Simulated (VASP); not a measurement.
Runs of VASP 6.6.1 on VSe2. The structure is trigonal, space group P-3m1 (No. 164). The conventional cell has a = 3.281 Å, b = 3.281 Å, c = 6.147 Å, α = 90.00°, β = 90.00°, γ = 120.00°. Around V (site symmetry -3m) lie 6 Se at 2.46 Å. Around Se (site symmetry 3m) lie 3 V at 2.46 Å. 

```tsv
task	cell	gap on the mesh (eV)	pressure (GPa)	moment (μB)
relaxation of cell and atoms	relaxed	none	0.0	0.38
relaxation of shape and atoms at fixed volume	relaxed at fixed volume from: a relaxed cell with its volume scaled by 0.94	none	2.5	0.34
relaxation of shape and atoms at fixed volume	relaxed at fixed volume from: a relaxed cell with its volume scaled by 1.06	none	-1.0	(a)
relaxation of shape and atoms at fixed volume	relaxed at fixed volume	none	0.0	0.38
relaxation of shape and atoms at fixed volume	relaxed at fixed volume from: a relaxed cell with its volume scaled by 1.03	none	-0.7	0.41
```

Alike in all rows: level PBEsol; potentials or basis VASP PAW PBE potentials, release 64 (V_sv, Se); spin collinear, ferromagnetic start; k mesh 12 × 12 × 6; cutoff (eV) 520; smearing gaussian 0.02 eV.

Question: Fill in the values left out.

Answer: (a) 0.46.

Caveats: the PAW data sets were made with another functional, which shifts forces and pressure a little; this functional lacks dispersion, which binds the layers, so the pressure and a relaxed spacing across them are unreliable; the relaxation stopped at its first step, so nothing moved (some runs).

A k mesh can miss the band edges, and the runs leave out spin-orbit coupling on Se.

A gap of «none» marks a metal or a gap under the smearing width.

Cost: 5 timed runs behind this (PBEsol cell relaxation; inputs of 3 atoms) took 72 s to 9.1 min of wall time each (median 6.2 min), on one MPI rank of Intel Xeon 6975P-C (Granite Rapids). Launch command: `mpirun -np 1 vasp_std > vasp.out`. The hosts were shared with other jobs, which can slow a run.
